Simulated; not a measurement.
## What is wrong with this input? (TaO2)

The input below was meant for crystalline TaO2, with PBE, plane waves and PAW.

```yaml
crystal:
  lattice:
    - [5.007146, 0.0, 0.0]
    - [0.0, 5.007146, 0.0]
    - [0.0, 0.0, 2.876101]
  atoms:
    - { symbol: Ta, position: [0.0, 0.0, 0.5] }
    - { symbol: Ta, position: [0.5, 0.5, 0.0] }
    - { symbol: O, position: [0.714724, 0.285276, 0.5] }
    - { symbol: O, position: [0.285276, 0.714724, 0.5] }
    - { symbol: O, position: [0.214724, 0.214724, 0.0] }
    - { symbol: O, position: [0.785276, 0.785276, 0.0] }
basis:
  ecutwfc: 420
kpoints:
  mp_grid: { grid: [8, 8, 12] }
hamiltonian:
  xc: pbe
  hubbard: { sites: [{ species: O, l: f, u_eff: 4.0 }] }
scf:
  occupations: { method: gaussian, width: 0.1 }
output:
  forces: true
  stress: true
  eigenvalues: true
```

Command:

```bash
dft run input.yaml --threads 1 --pin off --max-ram 2560MiB --backend cpu --events-out ev --progress --plain --runs-dir out
```

Output, shortened:

```text
Error: inconsistent input (hamiltonian.hubbard.sites[].l, hamiltonian.hubbard.sites[].shell): the file of O doesn't list 4f, and it can't be added: PBE doesn't bind the shell 4f of the free atom, whose level lies at +1.15 eV. Type an atom or ion with it (hamiltonian.pseudopotentials.projection_atoms), take another file or name another shell
```

Problem. What is the cause?
A. A charge on a gapped cell under fixed occupations
B. A cutoff far under the potentials' need
C. No empty bands beside a smearing
D. A smearing that washes the moments out
E. A Hubbard U on a shell that the atom lacks

Solution. E. The term needs an orbital to project on. The cure is the entry removed.

Fix:

```diff
 hamiltonian:
-  hubbard: { sites: [{ species: O, l: f, u_eff: 4.0 }] }
```

With the mended input the run converges and gives a pressure of -1.12 GPa, a largest force of 0.078 eV/Å, no gap.

The mended run took 24 s on 1 thread of Intel(R) Xeon(R) Processor @ 2.50GHz (Skylake/Cascade Lake), on a shared host, peak memory 0.46 GiB.